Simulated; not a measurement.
# SrTe: a sweep of LAPW's basis error target

The task here is to estimate one member of a computed series from the others.

Program: an electronic-structure code. Level of theory: DFT, PBE, all-electron LAPW, scalar-relativistic. These are calculated values, not measurements.

**The starting structure**

Symmetry: Fm-3m, No. 225, cubic system. The conventional cell has a = 6.712 Å, b = 6.712 Å, c = 6.712 Å, α = 90.00°, β = 90.00°, γ = 90.00°. Sr (site symmetry m-3m) is surrounded by 6 Te at 3.36 Å. Around Te (site symmetry m-3m) lie 6 Sr at 3.36 Å.

Structure file:

```
CELL_PARAMETERS angstrom
0.00000 3.35584 3.35584
3.35584 0.00000 3.35584
3.35584 3.35584 0.00000
ATOMIC_POSITIONS crystal
Sr 0.00000 0.00000 0.00000
Te 0.50000 0.50000 0.50000
```

Structure from a Materials Project entry, not relaxed further.

Atoms are numbered in the order of the input: Sr1, Te2.

The first run:

input.yaml

```yaml
crystal:
  lattice:
    - [0.0, 3.3558353104, 3.3558353104]
    - [3.3558353104, 0.0, 3.3558353104]
    - [3.3558353104, 3.3558353104, 0.0]
  atoms:
    - { symbol: Sr, position: [0.0, 0.0, 0.0] }
    - { symbol: Te, position: [0.5, 0.5, 0.5] }
kpoints:
  mp_grid: { grid: [7, 7, 7] }
scf:
  occupations: { method: fermi_dirac, width: 0.01 }
hamiltonian:
  xc: pbe
  pseudopotentials: { kind: all_electron, lapw: { basis_error: 0.03 } }
output:
  forces: true
  stress: true
  eigenvalues: true
```

On the command line:

```
$ dft run input.yaml --threads 1 --pin off --max-ram 2048MiB --backend cpu --events-out ev --progress --plain --runs-dir out
```

Steps of the session up to this table: With basis error target 0.03 eV/atom; With basis error target 0.01 eV/atom; With basis error target 0.003 eV/atom; With basis error target 0.0001 eV/atom.

One of the session's tables, all rows but one given; the rest of the session is left out.

| basis error target (eV/atom) | pressure (GPa) |
| --- | --- |
| 0.03 | 0.17 |
| 0.01 | ? |
| 0.003 | 0.11 |
| 0.0001 | 0.10 |

Q: Estimate the row for basis error target (eV/atom) = 0.01 from the others.

Worked estimate for «pressure (GPa)». A straight line through the neighbours (0.03, 0.17) and (0.003, 0.11) gives 0.17 + (0.11 − 0.17) × (0.01 − 0.03) / (0.003 − 0.03) = 0.13; a parabola fitted to 3 rows on both sides gives 0.13.

The run gave: pressure (GPa): 0.13. In «pressure (GPa)» the line misses by 0.00 and the parabola by 0.00.

Energies are those extrapolated to zero smearing.

Run times: 4 timed runs behind this (inputs of 2 atoms) took 2.5 to 6 s of wall time each, on one thread (processor not recorded). The program was a development build.
